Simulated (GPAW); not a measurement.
# Sn2Ir (Fm-3m) in GPAW: further runs

Runs on Sn2Ir. Level: PBE. Tasks: optical spectrum.

All numbers are computed with GPAW 26.7.0; they aren't measurements. Logs are shortened: lines on timing, memory, paths and dates and some standing lists are left out, and cuts for length are marked. The log counts tension as positive stress, the text compression.

## (1) The structure

The structure is cubic, space group Fm-3m (No. 225). Conventional cell: a = 6.421 Å, b = 6.421 Å, c = 6.421 Å, α = 90.00°, β = 90.00°, γ = 90.00°. Ir (site symmetry m-3m) has 8 Sn at 2.78 Å as nearest neighbours. Around Sn (site symmetry -43m) lie 4 Ir at 2.78 Å.

## (2) Optical spectrum, PBE

run.py reads:

```python
from ase import Atoms
from ase.dft.bandgap import bandgap
from ase.io import write
from gpaw import GPAW, PW
from gpaw.response.df import DielectricFunction

atoms = Atoms(['Ir', 'Sn', 'Sn'],
              cell=[[0.0, 3.2107021507, 3.2107021507],
                    [3.2107021507, 0.0, 3.2107021507],
                    [3.2107021507, 3.2107021507, 0.0]],
              scaled_positions=[[0.0, 0.0, 0.0],
                                [0.75, 0.75, 0.75],
                                [0.25, 0.25, 0.25]],
              pbc=True)

calc = GPAW(mode=PW(400),
            xc='PBE',
            kpts={'size': (6, 6, 6), 'gamma': True},
            occupations={'name': 'fermi-dirac', 'width': 0.05},
            nbands=36,
            convergence={'density': 1e-06},
            maxiter=150,
            txt='gpaw.txt')
atoms.calc = calc
energy = atoms.get_potential_energy()
calc.write('gs.gpw')
write('result.traj', atoms)
print(f'Energy: {energy:.6f} eV')
print('Fermi level:', round(calc.get_fermi_level(), 4), 'eV')
print(f'Gap: {bandgap(calc)[0]:.4f} eV, direct: {bandgap(calc, direct=True)[0]:.4f} eV')

dense = calc.fixed_density(kpts={'size': (14, 14, 14), 'gamma': True},
                           nbands=58, convergence={'bands': 52, 'eigenstates': 1e-7},
                           update_fermi_level=True, txt='dense.txt')
dense.write('dense.gpw', mode='all')

df = DielectricFunction('dense.gpw', frequencies={'type': 'nonlinear', 'domega0': 0.05, 'omega2': 10},
                        eta=0.1, ecut=50, nbands=52, rate='eta', txt='df.txt')
for direction in ['x']:
    df.get_dielectric_function(xc='RPA', direction=direction, filename=f'df_{direction}.csv')
```

Potentials or basis: GPAW PAW data sets (gpaw-data 1.2.1), pw.

The run is started by

```console
$ OMP_NUM_THREADS=1 python run.py
```

gpaw.txt:

```text
__  _  _
 | _ |_)|_||  |
 |__||  | ||/\| - 26.7.0

Input parameters:
  mode=PW(ecut=400.0),
  convergence={'density': 1e-06},
  kpts=MonkhorstPack(size=(6, 6, 6), gamma=True),
  maxiter=150,
  nbands=36,
  occupations=Occupations(name='fermi-dirac', width=0.05),
  xc=XC(name='PBE')

Diagonalizing LCAO Hamiltonian
Converting LCAO to pw mode

                      Sn

            Sn

       Ir

Atoms  # Å, Bohr magnetons
|   | symbol |        x |        y |        z |    initial magnetic moments |
|---|--------|----------|----------|----------|-----------------------------|
| 0 |     Ir | 0.000000 | 0.000000 | 0.000000 | ( 0.0000,  0.0000,  0.0000) |
| 1 |     Sn | 4.816053 | 4.816053 | 4.816053 | ( 0.0000,  0.0000,  0.0000) |
| 2 |     Sn | 1.605351 | 1.605351 | 1.605351 | ( 0.0000,  0.0000,  0.0000) |

Unit cell  # Å
| periodic |        x |        y |        z |  lengths |    angles |
|----------|----------|----------|----------|----------|-----------|
|      yes | 0.000000 | 3.210702 | 3.210702 | 4.540619 | 60.000000 |
|      yes | 3.210702 | 0.000000 | 3.210702 | 4.540619 | 60.000000 |
|      yes | 3.210702 | 3.210702 | 0.000000 | 4.540619 | 60.000000 |

Number of symmetries: 48
Symmetry operations  # r_c * U_cc + t_c -> r_c
|    | kind |            matrix            |
|----|------|------------------------------|
|  0 |  σ   |  1, 0, 0,  1, 0,-1,  1,-1, 0 |
|  1 |  C2  |  1, 0, 0,  1,-1, 0,  1, 0,-1 |
|  2 |  E   |  1, 0, 0,  0, 1, 0,  0, 0, 1 |
|  3 |  σ   |  1, 0, 0,  0, 0, 1,  0, 1, 0 |
|  4 |  C4  |  1, 0,-1,  1, 0, 0,  1,-1, 0 |
|  5 |  S6  |  1, 0,-1,  1,-1, 0,  1, 0, 0 |
|  6 |  σ   |  1, 0,-1,  0, 1,-1,  0, 0,-1 |
|  7 |  C3  |  1, 0,-1,  0, 0,-1,  0, 1,-1 |
|  8 |  S6  |  1,-1, 0,  1, 0, 0,  1, 0,-1 |
|  9 |  C4  |  1,-1, 0,  1, 0,-1,  1, 0, 0 |
| 10 |  C3  |  1,-1, 0,  0,-1, 1,  0,-1, 0 |
| 11 |  σ   |  1,-1, 0,  0,-1, 0,  0,-1, 1 |
| 12 |  σ   |  0, 1, 0,  1, 0, 0,  0, 0, 1 |
| 13 |  C4  |  0, 1, 0,  0, 1,-1, -1, 1, 0 |
| 14 |  C3  |  0, 1, 0,  0, 0, 1,  1, 0, 0 |
| 15 |  S6  |  0, 1, 0, -1, 1, 0,  0, 1,-1 |
| 16 |  C2  |  0, 1,-1,  1, 0,-1,  0, 0,-1 |
| 17 |  σ   |  0, 1,-1,  0, 1, 0, -1, 1, 0 |
| 18 |  S4  |  0, 1,-1,  0, 0,-1,  1, 0,-1 |
| 19 |  C4  |  0, 1,-1, -1, 1, 0,  0, 1, 0 |
| 20 |  C3  |  0, 0, 1,  1, 0, 0,  0, 1, 0 |
| 21 |  σ   |  0, 0, 1,  0, 1, 0,  1, 0, 0 |
| 22 |  S6  |  0, 0, 1,  0,-1, 1, -1, 0, 1 |
| 23 |  C4  |  0, 0, 1, -1, 0, 1,  0,-1, 1 |
| 24 |  S4  |  0, 0,-1,  1, 0,-1,  0, 1,-1 |
| 25 |  C3  |  0, 0,-1,  0, 1,-1,  1, 0,-1 |
| 26 |  C2  |  0, 0,-1,  0,-1, 0, -1, 0, 0 |
| 27 |  S6  |  0, 0,-1, -1, 0, 0,  0,-1, 0 |
| 28 |  S4  |  0,-1, 1,  1,-1, 0,  0,-1, 0 |
| 29 |  C4  |  0,-1, 1,  0, 0, 1, -1, 0, 1 |
| 30 |  C2  |  0,-1, 1,  0,-1, 0,  1,-1, 0 |
| 31 |  σ   |  0,-1, 1, -1, 0, 1,  0, 0, 1 |
| 32 |  C3  |  0,-1, 0,  1,-1, 0,  0,-1, 1 |
| 33 |  S6  |  0,-1, 0,  0, 0,-1, -1, 0, 0 |
| 34 |  S4  |  0,-1, 0,  0,-1, 1,  1,-1, 0 |
| 35 |  C2  |  0,-1, 0, -1, 0, 0,  0, 0,-1 |
| 36 |  C2  | -1, 1, 0,  0, 1, 0,  0, 1,-1 |
| 37 |  S6  | -1, 1, 0,  0, 1,-1,  0, 1, 0 |
| 38 |  S4  | -1, 1, 0, -1, 0, 1, -1, 0, 0 |
| 39 |  C3  | -1, 1, 0, -1, 0, 0, -1, 0, 1 |
| 40 |  S6  | -1, 0, 1,  0, 0, 1,  0,-1, 1 |
| 41 |  C2  | -1, 0, 1,  0,-1, 1,  0, 0, 1 |
| 42 |  C3  | -1, 0, 1, -1, 1, 0, -1, 0, 0 |
| 43 |  S4  | -1, 0, 1, -1, 0, 0, -1, 1, 0 |
| 44 |  C2  | -1, 0, 0,  0, 0,-1,  0,-1, 0 |
| 45 |  i   | -1, 0, 0,  0,-1, 0,  0, 0,-1 |
| 46 |  σ   | -1, 0, 0, -1, 1, 0, -1, 0, 1 |
| 47 |  C2  | -1, 0, 0, -1, 0, 1, -1, 1, 0 |

BZ-sampling:
  Number of BZ points: 216
  Number of IBZ points: 16

  Monkhorst-Pack size: [6, 6, 6]
  Monkhorst-Pack shift: [0.08333333333333333, 0.08333333333333333, 0.08333333333333333]

K-points  # in reciprocal-cell coordinates
|     |                                coordinates |     weight |
|-----|--------------------------------------------|------------|
|   0 | (  0.00000000,   0.00000000,   0.00000000) | 0.00462963 |
|   1 | (  0.16666667,   0.16666667,   0.00000000) | 0.02777778 |
|   2 | (  0.16666667,   0.16666667,   0.16666667) | 0.03703704 |
|   3 | (  0.33333333,   0.16666667,   0.16666667) | 0.05555556 |
|   4 | (  0.33333333,   0.33333333,  -0.33333333) | 0.05555556 |
|   5 | (  0.33333333,   0.33333333,   0.00000000) | 0.02777778 |
|   6 | (  0.33333333,   0.33333333,   0.16666667) | 0.11111111 |
|   7 | (  0.33333333,   0.33333333,   0.33333333) | 0.03703704 |
|   8 | (  0.50000000,   0.33333333,  -0.33333333) | 0.11111111 |
|   9 | (  0.50000000,   0.33333333,  -0.16666667) | 0.05555556 |
| ... |                                            |            |
|  15 | (  0.50000000,   0.50000000,   0.50000000) | 0.01851852 |

Plane wave coefficients: 1243
Cutoff: 400.0 eV

Spin-components: 1 (collinear spins)
Bands:           36
Projectors:      18
Spin-degeneracy: 2
Datatype:        complex128

Parallelization:
  kpt:    1
  domain: 1
  band:   1

Density:
  Valence electrons: 43.0
  Components: 1
  Grid points: [21 21 21]
  Charge: 0.0  # |e|

Potential:
  Grid points: [21 21 21]

species:
  Ir:
    name:    Iridium
    Z:       77.0
    valence: 15
    core:    62
    charge:  0.0  # [|e|]
    compensation charges:
      type: gauss
      rc: 0.40  # [Å]
      lmax: 2
    cutoffs:
      filter: 2.40  # [Å]
      core: 2.36  # [Å]
    projectors
    | kind |    occ | energy [eV] | rcut [Å] |
    |------|--------|-------------|----------|
    |   6s |  2.000 |      -6.307 |    1.296 |
    |   5p |  6.000 |     -54.741 |    1.328 |
    |   6p |  0.000 |      -1.224 |    1.328 |
    |   5d |  7.000 |      -7.169 |    1.286 |
    |    s |        |      20.905 |    1.296 |
    |    d |        |      20.043 |    1.286 |

    Using partial waves for Ir as LCAO basis

  Sn:
    name:    Tin
    Z:       50.0
    valence: 14
    core:    36
    charge:  0.0  # [|e|]
    compensation charges:
      type: gauss
      rc: 0.38  # [Å]
      lmax: 2
    cutoffs:
      filter: 2.23  # [Å]
      core: 2.35  # [Å]
    projectors
    | kind |    occ | energy [eV] | rcut [Å] |
    |------|--------|-------------|----------|
    |   5s |  2.000 |     -10.538 |    1.201 |
    |   5p |  2.000 |      -3.696 |    1.270 |
    |   4d | 10.000 |     -25.845 |    1.185 |
    |    s |        |      16.674 |    1.201 |
    |    p |        |      23.515 |    1.270 |
    |    d |        |       1.367 |    1.185 |

    Using partial waves for Sn as LCAO basis

Reference energy: -820506.235950  # eV

eigensolver:
  PPCG
  Converge bands: occupied
  niter=2

density mixing:
  MSR1-Mixer
  Pratt-step length: 0.05
  Maximum mixing coefficient: 0.75
  Old densities: 10
  SVD Regularization: 0.005
  Good broyden scale: 1.0
  Trust region scale: 1.0
  Backstep threshold: 4.0
  History deletion threshold: 6.0
  Fourier metric: weight=20.0, sigma=0.015

occupation numbers:
  Fermi-Dirac:
    width: 0.0500  # eV

poisson solver:
  ecut: 3200.0  # eV

xc functional:
  name: PBE with 2 nearest neighbor stencil

convergence criteria:
- Maximum integral of absolute [dens]ity change: 1e-06 electrons / valence electron
- Maximum [total energy] change in last 3 cyles: 0.0005 eV / valence electron
- Maximum integral of absolute [eigenst]ate change: 4e-08 eV^2 / valence electron
maximum number of iterations: 150

SCF iterations
|iter     | |      energy | eigst |  dens |
|---------|-|-------------|-------|-------|
|iter:   1| |  -18.769614 | +0.12 |       |
|iter:   2| |  -18.563294 | -1.79 | -1.27 |
|iter:   3| |  -18.081204 | -2.08 | -1.33 |
|iter:   4| |  -18.045434 | -3.18 | -1.64 |
|iter:   5| |  -18.045989 | -3.12 | -1.90 |
|iter:   6| |  -18.047557c| -4.24 | -2.52 |
|iter:   7| |  -18.047897c| -4.75 | -2.94 |
|iter:   8| |  -18.047905c| -6.30 | -3.79 |
|iter:   9| |  -18.047905c| -7.63c| -4.47 |
|iter:  10| |  -18.047905c| -7.75c| -4.96 |
|iter:  11| |  -18.047905c| -8.39c| -6.14c|

Converged in 11 steps
Energy contributions relative to reference atoms: (reference = -820506.235950)

Energy contributions:
  Kinetic:          21.007245
  Coulomb:         -17.934907
  Zero:             -0.116222
  External:          0.000000
  Xc:              -20.994890
  Entropy:          -0.018264
  Spinorbit:         0.000000
  ----------------------------
  Free energy:     -18.057037
  Extrapolated:    -18.047905

dipole moment: (-23.105016, -23.105016, -23.105016)  # |e|*Ang

Fermi level: 8.787
Eigenvalues  # (at kpt = [0.000, 0.000, 0.000])
| band index |      eig [eV] | occ [0-2] |
|------------|---------------|-----------|
|          0 |       -39.689 |     2.000 |
|        ... |               |           |
|         12 |       -12.334 |     2.000 |
|         13 |        -2.450 |     2.000 |
|         14 |         4.589 |     2.000 |
|         15 |         4.589 |     2.000 |
|         16 |         4.589 |     2.000 |
|         17 |         6.414 |     2.000 |
[... 8 lines left out ...]
|         26 |        13.343 |     0.000 |
|         27 |        13.343 |     0.000 |
|        ... |               |           |
|         35 |        25.733 |     0.000 |

No gap
No difference between direct/indirect transitions
# Writing to gs.gpw (mode='')
```

stdout:

```text
Energy: -18.047905 eV
Fermi level: 8.7866 eV
Gap: 0.0000 eV, direct: 0.0000 eV
```

df.txt:

```text
NonLinearFrequencyDescriptor(from 0.000 to 78.252 eV, 370 points)
NonLinearFrequencyDescriptor(from 0.000 to 78.252 eV, 370 points)

Calculating chi0 body with:
    Ground state adapter containing:
    Number of spins: 1
    Number of kpoints: 2744
    Number of irreducible kpoints: 104
    Number of completely occupied states: 19
    Number of partially occupied states: 23

    Linear response parametrization:
    q_c: [0.0, 0.0, 0.0]
[... 42 lines left out ...]
    Ground state adapter containing:
    Number of spins: 1
    Number of kpoints: 2744
    Number of irreducible kpoints: 104
    Number of completely occupied states: 19
    Number of partially occupied states: 23

Symmetries of q_c:
    Direct symmetries (Uq -> q): 48
    Indirect symmetries (TUq -> q): 0
In total 48 allowed symmetries.

Integral kind: intraband
Plasma frequency:
[[5.25+0.j 0.  +0.j 0.  -0.j]
 [0.  +0.j 5.25+0.j 0.  -0.j]
 [0.  -0.j 0.  -0.j 5.25+0.j]]

Finished calculating chi0
```

It took 3.4 min on 1 thread of Arm Neoverse V2, shared host; peak memory 0.51 GiB.

What came out:

- Free energy: -18.0570 eV
- Band gap on the k mesh: none (metal or under the smearing width)

Dielectric function (mean over the directions given):
```tsv
energy (eV)	real part	imaginary part
0.41	-135.63	109.77
1.26	-7.21	25.04
2.30	-0.61	13.13
3.30	-0.51	9.72
4.30	3.16	9.33
5.31	-4.55	13.89
6.31	-4.51	5.75
7.12	-4.02	4.46
8.16	-3.17	2.33
9.18	-2.25	1.95
10.16	-1.62	1.40
11.20	-1.07	1.03
12.19	-0.70	0.92
13.00	-0.60	0.76
14.10	-0.44	0.70
15.13	-0.25	0.51
16.21	-0.09	0.44
17.36	0.08	0.30
18.58	0.21	0.24
19.87	0.37	0.22
```

Caveat: the intraband term hangs on this k mesh; the long-wavelength limit can be off by several per cent where d states take part; independent-particle spectra lack excitons.

(Part 1 of 2 ends here.)
